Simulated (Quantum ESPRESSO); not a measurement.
A calculation with Quantum ESPRESSO 7.5 of AlP (native input, structure typed inline):

The input pw.in:

```
&CONTROL
  calculation = 'scf'
  prefix = 'pwscf'
  outdir = './tmp'
  pseudo_dir = './pseudo'
  tprnfor = .true.
  tstress = .true.
  disk_io = 'nowf'
/
&SYSTEM
  ibrav = 0
  nat = 2
  ntyp = 2
  ecutwfc = 55
  ecutrho = 440
  nbnd = 9
  occupations = 'smearing'
  smearing = 'fd'
  degauss = 0.00367493
/
&ELECTRONS
  conv_thr = 4d-10
  electron_maxstep = 120
  mixing_beta = 0.5
/
ATOMIC_SPECIES
P     30.9738 P.pbe-n-rrkjus_psl.1.0.0.UPF
Al    26.9815 Al.pbe-n-kjpaw_psl.1.0.0.UPF
CELL_PARAMETERS angstrom
   0.0000000000    2.7255000000    2.7255000000
   2.7255000000    0.0000000000    2.7255000000
   2.7255000000    2.7255000000    0.0000000000
ATOMIC_POSITIONS crystal
P      0.7500000000    0.7500000000    0.7500000000
Al     0.0000000000    0.0000000000    0.0000000000
K_POINTS automatic
8 8 8 0 0 0
```

Potentials or basis: SSSP 1.3 efficiency PBE.

Launch:

```bash
$ OMP_NUM_THREADS=1 pw.x -in pw.in > pw.out
```

Write the same calculation in another form: ASE script, structure from a POSCAR.

As run:

run.py

```python
import numpy as np
from ase.calculators.espresso import Espresso, EspressoProfile
from ase.io import read

atoms = read('POSCAR')

input_data = {
    'control': {'calculation': 'scf', 'prefix': 'pwscf', 'outdir': './tmp', 'tprnfor': True, 'tstress': True, 'disk_io': 'nowf'},
    'system': {'ecutwfc': 55.0, 'ecutrho': 440.0, 'nbnd': 9, 'occupations': 'smearing', 'smearing': 'fd', 'degauss': 0.00367493},
    'electrons': {'conv_thr': 4e-10, 'electron_maxstep': 120, 'mixing_beta': 0.5},
}
pseudopotentials = {'Al': 'Al.pbe-n-kjpaw_psl.1.0.0.UPF', 'P': 'P.pbe-n-rrkjus_psl.1.0.0.UPF'}
profile = EspressoProfile(command='pw.x', pseudo_dir='pseudo')
atoms.calc = Espresso(profile=profile, input_data=input_data, pseudopotentials=pseudopotentials, kpts=(8, 8, 8), koffset=(0, 0, 0))

print(f'energy {atoms.get_potential_energy():.8f} eV')
print('forces (eV/A)')
print(np.round(atoms.get_forces(), 6))
print('stress (eV/A^3, Voigt)')
print(np.round(atoms.get_stress(), 8))
print(f'Fermi level {atoms.calc.get_fermi_level():.4f} eV')
```

The input POSCAR:

```
AlP
1.0
    0.0000000000      2.7255000000      2.7255000000
    2.7255000000      0.0000000000      2.7255000000
    2.7255000000      2.7255000000      0.0000000000
P Al
1 1
Direct
    0.7500000000      0.7500000000      0.7500000000
    0.0000000000      0.0000000000      0.0000000000
```

Potentials or basis: SSSP 1.3 efficiency PBE.

Command:

```sh
$ OMP_NUM_THREADS=1 python run.py
```

Both were run:

|  | native input, structure typed inline | ASE script, structure from a POSCAR |
| --- | --- | --- |
| Pressure | 2.8 GPa | 2.8 GPa |
| Band gap on the k mesh | 1.57 eV, indirect (least direct gap 3.35 eV) | 1.57 eV, indirect (least direct gap 3.35 eV) |

Keys that steer only the numerical path or the files written may differ.

Time and hardware: of two timed runs behind this (PBE single point; inputs of 2 atoms), the shorter took 15 s of wall time and the longer 21 s, on one thread of AMD EPYC 9R14 (Zen 4) or Intel Xeon 6975P-C (Granite Rapids). The hosts were shared, so the times are rough.
